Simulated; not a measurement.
# Fe (Fmmm): a series of runs

The runs below take Fe through single point, equation of state, with LDA.

Everything below comes from runs of the program. Logs are shortened: lines on timing, memory, paths and dates and some standing lists are left out, and cuts for length are marked.

## (1) The structure

Symmetry: Fmmm, No. 69, orthorhombic system. The conventional cell has a = 2.997 Å, b = 3.883 Å, c = 3.930 Å, α = 90.00°, β = 90.00°, γ = 90.00°. Fe (site symmetry mmm) is surrounded by 12 Fe at 2.45 to 2.76 Å.

## (2) Single point, LDA, collinear spin, ferromagnetic start, 10.75 Å³/atom (volume scaled by 0.94)

Input file input.yaml:

```yaml
crystal:
  lattice:
    - [0.0, 1.9021012277, 1.9249897192]
    - [1.4678507246, 0.0, 1.9249897192]
    - [1.4678507246, 1.9021012277, 0.0]
  atoms:
    - { symbol: Fe, position: [0.0, 0.0, 0.0], spin: 3.0 }
kpoints:
  mp_grid: { grid: [13, 13, 13] }
scf:
  occupations: { method: fermi_dirac, width: 0.05 }
hamiltonian:
  xc: lda
  pseudopotentials: { kind: all_electron, lapw: { basis_error: 0.001 } }
magnetization:
  spin_polarized: true
output:
  forces: true
  stress: true
  eigenvalues: true
```

Potentials or basis: all-electron LAPW, scalar-relativistic.

Started as:

```console
$ dft run input.yaml --threads 2 --pin off --max-ram 6144MiB --backend cpu --events-out ev --progress --plain --runs-dir out
```

The program printed:

```text
Warning: RAYON_NUM_THREADS=2 ignored (pool sized by the plan → 2); use --threads N
LAPW: plane waves up to 9.327 Å⁻¹, error target 1.0e-3 eV per atom; small_component_spin mean_spin; Fe in spheres of 1.201 Å, 16 of its electrons in bands, Dirac shells [] (how accurate: hamiltonian.pseudopotentials.lapw.basis_error, Limitations)
Engine: dft, x86_64-unknown-linux-gnu
Pseudopotentials: kind: all_electron
Pseudopotential: Fe, LAPW, valence charge 16, lapw/all_electron/scalar/gaussian/Fe, Koelling and Harmon's equation, gaussian nucleus
Functional definition: SPW92
  exchange = slater_x
  correlation = pw_c
Crystal: 1 atoms, lattice volume = 10.749 Å³
Basis set: ecut = 331.4631956744686 eV, 149 PW (Γ), FFT grids on a1−a2, a2, a3, exchange–correlation at level 2
Bands: 14, of which v1, the nominal top of the filled ones, is band 8 counted from 1 (7 counted from 0)
Symmetry: 8 space group operations
Space group: Fmmm (ITA 69), of the structure as read, at distance tolerance 2.2e-5 Å
Magnetic group: BNS 69.521 (UNI 619), of the structure as read, at distance tolerance 2.2e-5 Å
k-points: 343 of 2197
Non-local potential: Fe, projectors of the file, none
Initial density: superposition of atomic densities (chi_scale 0.1, normalization cell)
Starting moments: Σ|m| = 3 μB on 1 of 1 site
Initial wavefunctions: plane waves of lowest kinetic energy (no species holds an atomic orbital)
Functional: x = slater, c = lda
iter 1 solved again at ethr=4.04e-5 eV; its pass at ethr=1.00e-1 eV (dr2=6.47e-3 eV) is discarded
SCF iter   1: F=—  HF=-34573.605088 eV  |F-HF|=—  |Δ(HF+E_count)|=         —  Δρ=4.63e-2 (↑4.63e-2 ↓4.35e-2)  dr2=6.58e-3  dr2_m=1.95e-1  M=2.104 μB ∫|m|=2.115 μB  β_m=0.30  ethr=4.04e-5  ⟨swp⟩=3.3  Hψ=72982  notcnv=0
Mixer restart at iter 1: flushing history
preconditioner: auto → none  [metal: Δε(μ)=0.005 eV  Ē_g=15.681 eV  σ=0.050 eV  W_gap=0.03  n_scr=0 (ndim 8)  ℏωp=32.0 eV  f_vac=0.000  D(μ)=1.04/eV (n_scr^D=12)]
SCF iter   2: F=—  HF=-34573.605822 eV  |F-HF|=—  |Δ(HF+E_count)|=   7.34e-4  Δρ=3.11e-2 (↑3.11e-2 ↓3.05e-2)  dr2=1.47e-3  dr2_m=9.25e-2  M=2.109 μB ∫|m|=2.127 μB  β_m=0.55  ethr=4.04e-5  ⟨swp⟩=2.2  Hψ=27060  notcnv=0
SCF iter   3: F=—  HF=-34573.655811 eV  |F-HF|=—  |Δ(HF+E_count)|=   5.00e-2  Δρ=1.22e-2 (↑1.22e-2 ↓9.37e-3)  dr2=3.87e-3  dr2_m=9.78e-3  M=2.004 μB ∫|m|=2.043 μB  β_m=0.47  ethr=9.17e-6  ⟨swp⟩=3.0  Hψ=31013  notcnv=0
iter 4 solved again at ethr=1.64e-7 eV; its pass at ethr=9.17e-6 eV (dr2=2.63e-5 eV) is discarded
SCF iter   4: F=—  HF=-34573.632753 eV  |F-HF|=—  |Δ(HF+E_count)|=   2.31e-2  Δρ=7.63e-4 (↑6.07e-4 ↓7.63e-4)  dr2=2.63e-5  dr2_m=3.64e-5  M=2.029 μB ∫|m|=2.077 μB  β_m=0.74  ethr=1.64e-7  ⟨swp⟩=2.1  Hψ=46326  notcnv=0
SCF iter   5: F=—  HF=-34573.633415 eV  |F-HF|=—  |Δ(HF+E_count)|=         —  Δρ=2.95e-4 (↑2.31e-4 ↓2.95e-4)  dr2=2.38e-6  dr2_m=5.91e-6  M=2.029 μB ∫|m|=2.078 μB  β_m=0.87  ethr=1.64e-7  ⟨swp⟩=2.5  Hψ=24728  notcnv=0
the basis was enlarged: its passes take 711.4 KiB over the memory plan, 2 of 2 planned eigensolver slots
SCF iter   6: F=—  HF=-34573.633467 eV  |F-HF|=—  |Δ(HF+E_count)|=   5.22e-5  Δρ=4.69e-5 (↑3.68e-5 ↓4.69e-5)  dr2=7.30e-8  dr2_m=1.45e-7  M=2.028 μB ∫|m|=2.078 μB  β_m=0.83  ethr=1.49e-8  ⟨swp⟩=2.9  Hψ=26186  notcnv=0
SCF iter   7: F=—  HF=-34573.633467 eV  |F-HF|=—  |Δ(HF+E_count)|=   4.96e-7  Δρ=7.01e-6 (↑7.01e-6 ↓2.39e-6)  dr2=2.39e-9  dr2_m=1.75e-9  M=2.028 μB ∫|m|=2.078 μB  β_m=0.91  ethr=4.56e-10  ⟨swp⟩=2.2  Hψ=24415  notcnv=0
SCF iter   8: F=-34573.633467 eV  HF=-34573.633467 eV  |F-HF|=8.00e-11  |Δ(HF+E_count)|=   5.06e-8  Δρ=1.53e-6 (↑1.22e-6 ↓1.53e-6)  dr2=1.84e-10  dr2_m=1.30e-10  M=2.028 μB ∫|m|=2.078 μB  ethr=1.49e-11  ⟨swp⟩=2.5  Hψ=25047  notcnv=0
SCF 1 converged in 8 iterations: F = -34573.633467 eV  dr2 = 1.84e-10
SCF converged after 8 iterations
Magnetization: 2.0279 μB (9.0139 up, 6.9861 down)
Absolute magnetization: 2.0778 μB (∫|ρ↑−ρ↓|)
Spin contamination: 0.0194 ħ² per cell (⟨S²⟩ above its minimum at these occupations)
Per-site moments (μB) at R_I (Å): [(2.051444813908553, 1.201309146107942)]
Free energy (F): -34573.633467 eV
Harris-Foulkes:  -34573.633467 eV  (|F-HF|=8.00e-11)
Internal energy: -34573.625232 eV  (E = F + TS)
E sigma→0 (E₀):  -34573.629349 eV
Entropy (-TS):   -0.008235 eV (-8.235 meV/atom)
Fermi energy:    19.661965 eV
--- Per-component energies (eV) ---
  E_band       = -193.222731
  E_kinetic    = 35032.411766
  E_xc         = -1461.164590
  E_electrostatic = -68144.872407  (all electrons and nuclei)
  E_smearing   = -0.008235  (= −TS)
  E_closure    = 0.000000  (closes the sum)
  E_atoms      = -34563.488450  (free atoms, spherical and without spin; not in F)
  Σ components = -34573.633467   (vs F -34573.633467, Δ=0.00e0)
  Basis errors (estimates in eV, not in F): energy 2.8e-4 per atom: plane waves 2.4e-4 (1.2e-4 summed), levels above the bands 7.9e-196, relativity 5.4e-9, radial functions 4.5e-5, core shells 1.2e-8; eigenvalues (radial functions only) 1.9e-5; not estimated: angular momenta, meshes, grids; target (lapw.basis_error) 1.0e-3; muffin-tin radii Fe 1.201 Å
--- Forces (eV/Å), atoms counted from 1 ---
  atom   1  Fe     0.00000000     0.00000000     0.00000000
  max |Σ_I F_I| component: 0.00e0 eV/Å
--- Stress (GPa, compression-positive) ---
      -14.782642       0.000000       0.000000
        0.000000      -2.866475       0.000000
        0.000000       0.000000      -5.214162
  P = ⅓ Tr σ = -7.6211 GPa (-76.211 kbar)
--- Band table (eV; the first three rows and the last of 686) ---
  k-point 0 ↑: bands = ["-67.7088", "-33.8479", "-33.8317", "-33.8233", "10.6567", "17.0068", "17.1189", "17.5276", "18.3827", "18.8392", "43.1870", "44.7624", "45.0449", "49.8859"]
  k-point 1 ↑: bands = ["-67.7030", "-33.8707", "-33.8393", "-33.8321", "10.9066", "17.0214", "17.1293", "17.5699", "18.3397", "18.8074", "42.4535", "44.0701", "44.8418", "49.1055"]
  k-point 2 ↑: bands = ["-67.6867", "-33.9522", "-33.8618", "-33.8364", "11.6232", "16.9787", "17.0467", "17.8624", "18.2608", "18.7543", "39.7455", "43.0095", "44.6334", "48.2454"]
  k-point 342 ↓: bands = ["-65.2822", "-32.1026", "-31.7902", "-31.6130", "15.6354", "17.1009", "20.0155", "21.2088", "21.6158", "22.8106", "29.2065", "36.6008", "38.7870", "44.2289"]
```

Run time: 17 s. Hardware: 2 threads of Intel Xeon 6975P-C (Granite Rapids), shared host; peak memory 0.64 GiB.

Results:

| Property | Result |
| --- | --- |
| Free energy | -34573.6335 eV |
| Pressure | -7.6 GPa |
| Band gap on the k mesh | none (metal or under the smearing width) |
| Net moment | 2.03 μB per cell |
| Absolute moment | 2.08 μB per cell |
| Site moments | Fe +2.05 μB |

## (3) Single point, LDA, collinear spin, ferromagnetic start, 10.98 Å³/atom (volume scaled by 0.96)

Changes to input.yaml since step 2:

```diff
@@ -2,5 +2,5 @@
   lattice:
-    - [0.0, 1.9021012277, 1.9249897192]
-    - [1.4678507246, 0.0, 1.9249897192]
-    - [1.4678507246, 1.9021012277, 0.0]
+    - [0.0, 1.9154967481, 1.9385464314]
+    - [1.4781880421, 0.0, 1.9385464314]
+    - [1.4781880421, 1.9154967481, 0.0]
   atoms:
```

Potentials or basis: all-electron LAPW, scalar-relativistic.

Started as:

```console
$ dft run input.yaml --threads 2 --pin off --max-ram 6144MiB --backend cpu --events-out ev --progress --plain --runs-dir out
```

Run time: 17 s. Hardware: 2 threads of Intel Xeon 6975P-C (Granite Rapids), shared host; peak memory 0.64 GiB.

It converged, with:

```
Free energy            : -34573.6194 eV
Pressure               : -11.9 GPa
Band gap on the k mesh : none (metal or under the smearing width)
Net moment             : 2.06 μB per cell
Absolute moment        : 2.12 μB per cell
Site moments           : Fe +2.09 μB
```

## (4) Single point, LDA, collinear spin, ferromagnetic start, 11.21 Å³/atom (volume scaled by 0.98)

Changes to input.yaml since step 3:

```diff
@@ -2,5 +2,5 @@
   lattice:
-    - [0.0, 1.9154967481, 1.9385464314]
-    - [1.4781880421, 0.0, 1.9385464314]
-    - [1.4781880421, 1.9154967481, 0.0]
+    - [0.0, 1.9287074879, 1.9519161397]
+    - [1.4883827645, 0.0, 1.9519161397]
+    - [1.4883827645, 1.9287074879, 0.0]
   atoms:
```

Started as:

```console
$ dft run input.yaml --threads 2 --pin off --max-ram 6144MiB --backend cpu --events-out ev --progress --plain --runs-dir out
```

Wall time 20 s (2 threads of Intel Xeon 6975P-C (Granite Rapids), shared host); peak memory 0.63 GiB.

Results (log left out):

```yaml
Free_energy: -34573.5997 eV
Pressure: -15.7 GPa
Band_gap_on_the_k_mesh: none (metal or under the smearing width)
Net_moment: 2.10 μB per cell
Absolute_moment: 2.15 μB per cell
Site_moments: Fe +2.13 μB
```

## (5) Single point, LDA, collinear spin, ferromagnetic start, 11.44 Å³/atom

Changes to input.yaml since step 4:

```diff
@@ -2,5 +2,5 @@
   lattice:
-    - [0.0, 1.9287074879, 1.9519161397]
-    - [1.4883827645, 0.0, 1.9519161397]
-    - [1.4883827645, 1.9287074879, 0.0]
+    - [0.0, 1.9417396906, 1.9651051623]
+    - [1.4984397099, 0.0, 1.9651051623]
+    - [1.4984397099, 1.9417396906, 0.0]
   atoms:
```

Started as:

```console
$ dft run input.yaml --threads 2 --pin off --max-ram 6144MiB --backend cpu --events-out ev --progress --plain --runs-dir out
```

Run time: 19 s. Hardware: 2 threads of Intel Xeon 6975P-C (Granite Rapids), shared host; peak memory 0.61 GiB.

Results (log left out):

```
Free energy            : -34573.5750 eV
Pressure               : -18.8 GPa
Band gap on the k mesh : none (metal or under the smearing width)
Net moment             : 2.14 μB per cell
Absolute moment        : 2.20 μB per cell
Site moments           : Fe +2.17 μB
```

## (6) Single point, LDA, collinear spin, ferromagnetic start, 11.66 Å³/atom (volume scaled by 1.02)

Changes to input.yaml since step 5:

```diff
@@ -2,5 +2,5 @@
   lattice:
-    - [0.0, 1.9417396906, 1.9651051623]
-    - [1.4984397099, 0.0, 1.9651051623]
-    - [1.4984397099, 1.9417396906, 0.0]
+    - [0.0, 1.9545992686, 1.978119483]
+    - [1.5083634409, 0.0, 1.978119483]
+    - [1.5083634409, 1.9545992686, 0.0]
   atoms:
```

Potentials or basis: all-electron LAPW, scalar-relativistic.

Started as:

```console
$ dft run input.yaml --threads 2 --pin off --max-ram 6144MiB --backend cpu --events-out ev --progress --plain --runs-dir out
```

It took 21 s on 2 threads of Intel Xeon 6975P-C (Granite Rapids), shared host; peak memory 0.63 GiB.

It converged, with:

* Free energy: -34573.5462 eV
* Pressure: -21.5 GPa
* Band gap on the k mesh: none (metal or under the smearing width)
* Net moment: 2.18 μB per cell
* Absolute moment: 2.25 μB per cell
* Site moments: Fe +2.21 μB

## (7) Single point, LDA, collinear spin, ferromagnetic start, 11.89 Å³/atom (volume scaled by 1.04)

Changes to input.yaml since step 6:

```diff
@@ -2,5 +2,5 @@
   lattice:
-    - [0.0, 1.9545992686, 1.978119483]
-    - [1.5083634409, 0.0, 1.978119483]
-    - [1.5083634409, 1.9545992686, 0.0]
+    - [0.0, 1.9672918273, 1.9909647747]
+    - [1.5181582831, 0.0, 1.9909647747]
+    - [1.5181582831, 1.9672918273, 0.0]
   atoms:
```

Started as:

```console
$ dft run input.yaml --threads 2 --pin off --max-ram 6144MiB --backend cpu --events-out ev --progress --plain --runs-dir out
```

It took 19 s on 2 threads of Intel Xeon 6975P-C (Granite Rapids), shared host; peak memory 0.63 GiB.

It converged, with:

```
Free energy            : -34573.5139 eV
Pressure               : -23.7 GPa
Band gap on the k mesh : none (metal or under the smearing width)
Net moment             : 2.23 μB per cell
Absolute moment        : 2.30 μB per cell
Site moments           : Fe +2.26 μB
```

## (8) Single point, LDA, collinear spin, ferromagnetic start, 12.12 Å³/atom (volume scaled by 1.06)

Changes to input.yaml since step 7:

```diff
@@ -2,5 +2,5 @@
   lattice:
-    - [0.0, 1.9672918273, 1.9909647747]
-    - [1.5181582831, 0.0, 1.9909647747]
-    - [1.5181582831, 1.9672918273, 0.0]
+    - [0.0, 1.9798226863, 2.0036464209]
+    - [1.5278283418, 0.0, 2.0036464209]
+    - [1.5278283418, 1.9798226863, 0.0]
   atoms:
```

Started as:

```console
$ dft run input.yaml --threads 2 --pin off --max-ram 6144MiB --backend cpu --events-out ev --progress --plain --runs-dir out
```

It took 18 s on 2 threads of Intel Xeon 6975P-C (Granite Rapids), shared host; peak memory 0.62 GiB.

The run converged. Its results:

| Property | Result |
| --- | --- |
| Free energy | -34573.4786 eV |
| Pressure | -25.6 GPa |
| Band gap on the k mesh | none (metal or under the smearing width) |
| Net moment | 2.28 μB per cell |
| Absolute moment | 2.35 μB per cell |
| Site moments | Fe +2.31 μB |

## (9) Equation of state, LDA, collinear spin, ferromagnetic start

Potentials or basis: all-electron LAPW, scalar-relativistic.

No new run: the results of the series are fitted here.

What came out:

```yaml
Equilibrium_volume: "10.42 Å³/atom (rough: see the caveat)"
Bulk_modulus_at_fixed_shape_and_positions: 268 GPa (rough)
```

Energy against volume, from the lowest point:
```tsv
volume (Å³/atom)	energy (meV/atom)
10.749	0.00
10.978	14.03
11.207	33.79
11.435	58.46
11.664	87.27
11.893	119.60
12.121	154.87
```

Caveat: the minimum lies near or beyond the end of the volumes run; the cell was scaled at fixed shape and fractional positions, which overstates the stiffness of a crystal with free parameters, most of all of layers and chains.
